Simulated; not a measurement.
The system is Ag.

```xyz
1
Lattice="0.0000 2.0427 2.0427 2.0427 0.0000 2.0427 2.0427 2.0427 0.0000" Properties=species:S:1:pos:R:3 pbc="T T T"
Ag    0.0000    0.0000    0.0000
```

- Program: an electronic-structure code
- Task: relaxation of cell and atoms
- Functional: RPBE
- Dispersion: D3(BJ)
- Potentials or basis: built-in PAW
- Cutoff: 420 eV (not typed: the program's choice for these potentials)
- k mesh: 11 × 11 × 11
- Occupations: fermi-dirac, width 0.05 eV
- Spin: no spin polarisation

At the start: volume 17.05 Å³/atom.

Task: Where does the relaxation end?

Result: It ends after 5 steps and the volume is 14.20 Å³/atom (-16.7 %); space group Fm-3m (No. 225, to 0.05 Å).

Step by step:
```csv
step,energy change (eV),largest force (eV/Å),volume (Å³)
1,0.0000,0.0000,17.05
2,-0.2717,0.0000,14.67
3,-0.2798,0.0000,13.97
4,-0.2825,0.0000,14.20
5,-0.2806,0.0000,14.20
```

Final structure:
```
Ag
1.0
     0.00000    1.92219    1.92219
     1.92219    0.00000    1.92219
     1.92219    1.92219    0.00000
Ag
1
Direct
  0.00000 0.00000 0.00000
```

Caveat: the volume moved by over 15 %; the plane-wave basis is chosen anew once the cell has moved, so the energies of steps on either side of that aren't comparable; the volume moved by -17 % from the deposited cell, more than functionals usually miss; the PAW data sets come from PBE, with cores solved anew for the run's functional, which leaves a small shift of forces and pressure.

Cost: the RPBE+D3(BJ) cell relaxation behind this took 1.8 s (wall time) on 2 threads of Arm Neoverse V2. Launch command: `dft run input.yaml --threads 2 --pin off --max-ram 5120MiB --backend cpu --events-out ev --progress --plain --runs-dir out`. The host was shared, so the time is rough. The program was a development build.
